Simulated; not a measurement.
# NbIr: convergence with LAPW's plane-wave cutoff, part 2 of 2

How much do the results for NbIr depend on LAPW's plane-wave cutoff?

DFT PBE; a database cell (COD). Earlier steps stand in the parts before.

## Step 4: With plane-wave cutoff typed as 400 eV

Contents of input.yaml:

```yaml
crystal:
  lattice:
    - [2.848, 0.0, 0.0]
    - [0.0, 2.848, 0.0]
    - [0.0, 0.0, 3.863]
  atoms:
    - { symbol: Nb, position: [0.5, 0.5, 0.5] }
    - { symbol: Ir, position: [0.0, 0.0, 0.0] }
kpoints:
  mp_grid: { grid: [14, 14, 11] }
scf:
  occupations: { method: fermi_dirac, width: 0.08 }
hamiltonian:
  xc: pbe
  pseudopotentials: { kind: all_electron, lapw: { basis_error: 0.00025 } }
output:
  forces: true
  stress: true
  eigenvalues: true
basis:
  ecutwfc: 400
```

Started as:

```
> dft run input.yaml --threads 1 --pin off --max-ram 2048MiB --backend cpu --events-out ev --progress --plain --runs-dir out
```

Output:

```text
LAPW: plane waves up to 10.246 Å⁻¹, error target 2.5e-4 eV per atom; small_component_spin mean_spin; the cutoff is typed (target and bands ask for 291.0 eV, largest radius times wave number 14.6, largest estimated error of a free atom 3.9e-6 eV); Nb in spheres of 1.366 Å, 31 of its electrons in bands, Dirac shells []; Ir in spheres of 1.424 Å, 41 of its electrons in bands, Dirac shells []
Engine: dft
Pseudopotentials: kind: all_electron
Pseudopotential: Nb, LAPW, valence charge 31, Koelling and Harmon's equation, gaussian nucleus
Pseudopotential: Ir, LAPW, valence charge 41, Koelling and Harmon's equation, gaussian nucleus
Functional definition: PBE
  parameter kappa = 0.804
  parameter beta = 0.06672455060314922
  exchange = pbe_x(kappa = kappa, mu = beta*pi^2/3)
  correlation = pbe_c(beta = beta)
Crystal: 2 atoms, lattice volume = 31.333 Å³
Basis set: ecut = 399.9999999999999 eV, 561 PW (Γ), exchange–correlation at level 2
Bands: 44, of which v1, the nominal top of the filled ones, is band 36 counted from 1 (35 counted from 0)
Symmetry: 16 space group operations
Space group: P4/mmm (ITA 123), of the structure as read, at distance tolerance 3.2e-5 Å
k-points: 216 of 2156
Non-local potential: Nb, projectors of the file, none
Non-local potential: Ir, projectors of the file, none
Initial density: superposition of atomic densities (chi_scale 0.1, normalization cell, long waves kept (reshape's long-wave potential 0.00 eV rms))
Initial wavefunctions: plane waves of lowest kinetic energy (no species holds an atomic orbital)
Functional: x = pbe(κ = 0.804, μ = 0.2195149727645171), c = pbe(β = 0.06672455060314922)
iter 1 solved again at ethr=4.54e-3 eV; its pass at ethr=1.00e-1 eV (dr2=3.27e0 eV) is discarded
SCF iter   1: F=—  HF=-588974.060576 eV  |F-HF|=—  |Δ(HF+E_count)|=         —  Δρ=7.36e-2  dr2=3.27e0  ethr=4.54e-3  ⟨swp⟩=2.0  Hψ=57327  notcnv=0
preconditioner: auto → Kerker (q_TF=auto, 3.134 Å⁻¹)  [metal: Δε(μ)=0.004 eV  Ē_g=10.599 eV  σ=0.080 eV  W_gap=0.01  n_scr=18 (ndim 8)  ℏωp=24.8 eV  f_vac=0.000  D(μ)=1.36/eV (n_scr^D=14)]
iter 2 solved again at ethr=3.33e-4 eV; its pass at ethr=4.54e-3 eV (dr2=2.40e-1 eV) is discarded
SCF iter   2: F=—  HF=-588973.008568 eV  |F-HF|=—  |Δ(HF+E_count)|=    1.05e0  Δρ=2.52e-2  dr2=2.40e-1  ethr=3.33e-4  ⟨swp⟩=2.0  Hψ=46029  notcnv=0  defer=1
SCF iter   3: F=—  HF=-588972.897929 eV  |F-HF|=—  |Δ(HF+E_count)|=   1.11e-1  Δρ=3.15e-2  dr2=6.36e-1  ethr=3.33e-4  ⟨swp⟩=2.0  Hψ=28408  notcnv=0
SCF iter   4: F=—  HF=-588972.793881 eV  |F-HF|=—  |Δ(HF+E_count)|=   1.04e-1  Δρ=1.69e-2  dr2=1.74e-1  ethr=3.33e-4  ⟨swp⟩=2.0  Hψ=25051  notcnv=0
SCF iter   5: F=—  HF=-588972.774315 eV  |F-HF|=—  |Δ(HF+E_count)|=         —  Δρ=5.22e-3  dr2=1.63e-2  ethr=2.42e-4  ⟨swp⟩=2.0  Hψ=25222  notcnv=0
the basis was enlarged: its passes take 1.3 MiB over the memory plan, 1 of 1 planned eigensolver slots
SCF iter   6: F=—  HF=-588972.772654 eV  |F-HF|=—  |Δ(HF+E_count)|=   1.66e-3  Δρ=1.88e-3  dr2=2.00e-3  ethr=2.26e-5  ⟨swp⟩=2.0  Hψ=27946  notcnv=0
SCF iter   7: F=—  HF=-588972.772648 eV  |F-HF|=—  |Δ(HF+E_count)|=   5.78e-6  Δρ=1.03e-3  dr2=7.65e-4  ethr=2.77e-6  ⟨swp⟩=2.0  Hψ=27946  notcnv=0
SCF iter   8: F=—  HF=-588972.772525 eV  |F-HF|=—  |Δ(HF+E_count)|=   1.23e-4  Δρ=3.73e-4  dr2=7.57e-5  ethr=1.06e-6  ⟨swp⟩=2.0  Hψ=27946  notcnv=0
SCF iter   9: F=—  HF=-588972.772519 eV  |F-HF|=—  |Δ(HF+E_count)|=   5.82e-6  Δρ=8.99e-5  dr2=5.95e-6  ethr=1.05e-7  ⟨swp⟩=2.0  Hψ=27946  notcnv=0
SCF iter  10: F=—  HF=-588972.772518 eV  |F-HF|=—  |Δ(HF+E_count)|=   8.86e-7  Δρ=4.57e-5  dr2=1.01e-6  ethr=8.27e-9  ⟨swp⟩=2.0  Hψ=27946  notcnv=0
SCF iter  11: F=—  HF=-588972.772518 eV  |F-HF|=—  |Δ(HF+E_count)|=   2.87e-7  Δρ=1.36e-5  dr2=1.07e-7  ethr=1.40e-9  ⟨swp⟩=2.0  Hψ=27946  notcnv=0
SCF iter  12: F=-588972.772518 eV  HF=-588972.772518 eV  |F-HF|=8.73e-9  |Δ(HF+E_count)|=   2.74e-8  Δρ=4.61e-6  dr2=1.04e-8  ethr=1.49e-10  ⟨swp⟩=2.0  Hψ=27946  notcnv=0
SCF 1 converged in 12 iterations: F = -588972.772518 eV  dr2 = 1.04e-8
SCF converged after 12 iterations
Free energy (F): -588972.772518 eV
Harris-Foulkes:  -588972.772518 eV  (|F-HF|=8.73e-9)
Internal energy: -588972.738895 eV  (E = F + TS)
E sigma→0 (E₀):  -588972.755707 eV
Entropy (-TS):   -0.033622 eV (-16.811 meV/atom)
Fermi energy:    25.891986 eV
--- Per-component energies (eV) ---
  E_band       = -7442.765575
  E_kinetic    = 656371.785893
  E_xc         = -12716.273215
  E_electrostatic = -1232628.251574  (all electrons and nuclei)
  E_smearing   = -0.033622  (= −TS)
  E_closure    = 0.000000  (closes the sum)
  E_atoms      = -588952.291334  (free atoms, spherical and without spin; not in F)
  Σ components = -588972.772518   (vs F -588972.772518, Δ=0.00e0)
  Basis errors (estimates in eV, not in F): energy 1.3e-5 per atom: plane waves 2.4e-6 (1.8e-6 summed), levels above the bands 1.7e-68, relativity 1.3e-8, radial functions 1.1e-5, core shells 8.9e-8; eigenvalues (radial functions only) 2.7e-7; not estimated: angular momenta, meshes, grids; target (lapw.basis_error) 2.5e-4; muffin-tin radii Nb 1.366 Å, Ir 1.424 Å
--- Forces (eV/Å), atoms counted from 1 ---
  atom   1  Nb     0.00000000     0.00000000     0.00000000
  atom   2  Ir    -0.00000000    -0.00000000     0.00000000
  max |Σ_I F_I| component: 3.50e-30 eV/Å
--- Stress (GPa, compression-positive) ---
        6.630559       0.000000       0.000000
        0.000000       6.630559       0.000000
        0.000000       0.000000       7.048579
  P = ⅓ Tr σ = 6.7699 GPa (67.699 kbar)
--- Band table (eV; the first three rows and the last of 216) ---
  k-point 0: bands = ["-409.2977", "-317.1914", "-317.1748", "-317.1748", "-258.8364", "-258.8245", "-258.8053", "-258.8053", "-258.7578", "-166.7771", "-166.7670", "-166.7657", "-166.7657", "-166.7462", "-66.1051", "-30.5009", "-30.4972", "-30.4972", "-30.4900", "-30.4538", "-30.4538", "-30.4423", "-28.9621", "-23.0169", "-22.8565", "-22.8565", "-5.0643", "-4.5225", "-4.5225", "17.3993", "19.9753", "20.3876", "23.6298", "23.6298", "24.9181", "25.6141", "27.3923", "29.7118", "30.3331", "30.3784", "30.3784", "37.4046", "37.4046", "38.9043"]
  k-point 1: bands = ["-409.2977", "-317.1914", "-317.1748", "-317.1748", "-258.8364", "-258.8245", "-258.8053", "-258.8053", "-258.7578", "-166.7771", "-166.7670", "-166.7657", "-166.7657", "-166.7462", "-66.1051", "-30.5009", "-30.4972", "-30.4972", "-30.4900", "-30.4538", "-30.4538", "-30.4423", "-28.9627", "-23.0156", "-22.8565", "-22.8565", "-5.0727", "-4.5231", "-4.5231", "17.5200", "20.0514", "20.4351", "23.6832", "23.6832", "24.8081", "25.6311", "27.2238", "29.3683", "30.1245", "30.1245", "30.2963", "37.7918", "37.7918", "39.1357"]
  k-point 2: bands = ["-409.2977", "-317.1914", "-317.1748", "-317.1748", "-258.8364", "-258.8245", "-258.8053", "-258.8053", "-258.7578", "-166.7771", "-166.7670", "-166.7657", "-166.7657", "-166.7462", "-66.1050", "-30.5009", "-30.4972", "-30.4972", "-30.4900", "-30.4538", "-30.4538", "-30.4423", "-28.9644", "-23.0122", "-22.8562", "-22.8562", "-5.0954", "-4.5249", "-4.5249", "17.8680", "20.2693", "20.5726", "23.8377", "23.8377", "24.5091", "25.6779", "26.6948", "28.5919", "29.5076", "29.5076", "30.1969", "38.8065", "38.8065", "39.7969"]
  k-point 215: bands = ["-409.2977", "-317.1914", "-317.1748", "-317.1748", "-258.8364", "-258.8245", "-258.8053", "-258.8053", "-258.7578", "-166.7771", "-166.7670", "-166.7657", "-166.7657", "-166.7462", "-66.0825", "-30.5000", "-30.5000", "-30.4997", "-30.4880", "-30.4533", "-30.4533", "-30.4434", "-28.7376", "-23.0850", "-23.0850", "-22.9679", "-5.3756", "-5.3756", "-4.9191", "21.2052", "22.1332", "22.3265", "22.3265", "23.8854", "23.8854", "24.7187", "27.3265", "28.4305", "31.8470", "32.6468", "35.9210", "35.9210", "36.9714", "36.9714"]
```

It took 3.1 min on 1 thread of Arm Neoverse V1, shared host; peak memory 1.4 GiB.

Result: pressure 6.77 GPa; no gap.

## Step 5: The sweep in one table

| cutoff (eV) | energy from the last row (meV/atom) | pressure (GPa) | SCF cycles, all passes | time |
| --- | --- | --- | --- | --- |
| 220 | 0.46 | 6.77 | 12 | 1.9 min |
| 320 | 0.01 | 6.77 | 12 | 2.5 min |
| 400 | 0.00 | 6.77 | 12 | 3.1 min |

Energies are those extrapolated to zero smearing.

## Step 6: Results

This closing draws on all 2 parts.

| quantity | value |
| --- | --- |
| energy error of the loosest run (LAPW) | 0.5 meV/atom |
| within 1 meV/atom from | cutoff 220 eV |
| pressure, in all runs (LAPW) | 6.77 GPa |

**Reading.** At the loosest setting in the table the energy misses the tightest run by 0.5 meV/atom; all lie within 1 meV/atom of it. The energy falls at every step, as a growing basis should make it. The pressure spans under 0.01 GPa (LAPW). The tightest run took 3.1 min against 1.9 min for the loosest. Spin-orbit coupling is left out, though the cell holds Ir; in elements this heavy it can shift bands and gaps by tenths of an eV.
